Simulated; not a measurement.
**Electrostatic potentials at the O nuclei in Sr₆YScB₆O₁₈**

Cell: a COD entry, ions relaxed with PBE at fixed cell.

```cif
data_structure
_symmetry_space_group_name_H-M 'P 1'
_symmetry_Int_Tables_number 1
_cell_length_a 7.7358
_cell_length_b 7.7358
_cell_length_c 7.7358
_cell_angle_alpha 105.116
_cell_angle_beta 105.116
_cell_angle_gamma 105.116
_cell_volume 403.72
loop_
_atom_site_label
_atom_site_type_symbol
_atom_site_fract_x
_atom_site_fract_y
_atom_site_fract_z
_atom_site_occupancy
Sr1 Sr 0.15930 0.26435 0.64743 1
Sr2 Sr 0.64743 0.15930 0.26435 1
Sr3 Sr 0.26435 0.64743 0.15930 1
Sr4 Sr 0.84070 0.73565 0.35257 1
Sr5 Sr 0.35257 0.84070 0.73565 1
Sr6 Sr 0.73565 0.35257 0.84070 1
Y7 Y 0.00000 0.00000 0.00000 1
Sc8 Sc 0.50000 0.50000 0.50000 1
B9 B 0.95861 0.62091 0.70508 1
B10 B 0.70508 0.95861 0.62091 1
B11 B 0.62091 0.70508 0.95861 1
B12 B 0.04139 0.37909 0.29492 1
B13 B 0.29492 0.04139 0.37909 1
B14 B 0.37909 0.29492 0.04139 1
O15 O 0.07162 0.54686 0.80889 1
O16 O 0.80889 0.07162 0.54686 1
O17 O 0.54686 0.80889 0.07162 1
O18 O 0.92838 0.45314 0.19111 1
O19 O 0.19111 0.92838 0.45314 1
O20 O 0.45314 0.19111 0.92838 1
O21 O 0.78090 0.50195 0.56663 1
O22 O 0.56663 0.78090 0.50195 1
O23 O 0.50195 0.56663 0.78090 1
O24 O 0.21910 0.49805 0.43337 1
O25 O 0.43337 0.21910 0.49805 1
O26 O 0.49805 0.43337 0.21910 1
O27 O 0.01913 0.81446 0.72868 1
O28 O 0.72868 0.01913 0.81446 1
O29 O 0.81446 0.72868 0.01913 1
O30 O 0.98087 0.18554 0.27132 1
O31 O 0.27132 0.98087 0.18554 1
O32 O 0.18554 0.27132 0.98087 1
```

Atoms are numbered from 1 in the order listed; like atoms form one site, named after its first atom.

Level of theory: DFT, PBE, plane waves and PAW, scalar-relativistic, 420 eV cutoff, Γ-centred 3×3×3 k-points, Fermi–Dirac smearing 0.02 eV.

The potential at a nucleus is that of all electrons and the other nuclei. A higher potential binds the core electrons more strongly, so differences between sites of one element are the initial-state part of core-level shifts.

Q: Rank the O sites by the potential at the nucleus, lowest first, and give each against the lowest.
A. atom 15: 1 B at 1.37 Å; also 4 Sr at 2.52–2.99 Å
B. atom 27: 1 B at 1.39 Å, 1 Y at 2.28 Å, 1 Sr at 2.52 Å; also 1 Sr at 2.70 Å
C. atom 21: 1 B at 1.39 Å, 1 Sc at 2.09 Å, angle 136°; also 3 Sr at 2.72–2.78 Å

A: A (0.00 V), B (0.25 V), C (0.41 V).

The run behind this (32 atoms in its input) took 2 min of wall time on one thread of Arm Neoverse V2. The command was `dft run input.yaml --threads 1 --pin off --max-ram 3072MiB --backend cpu --events-out ev --progress --plain --runs-dir out`. The host was shared, so the time is rough. The program was a development build.
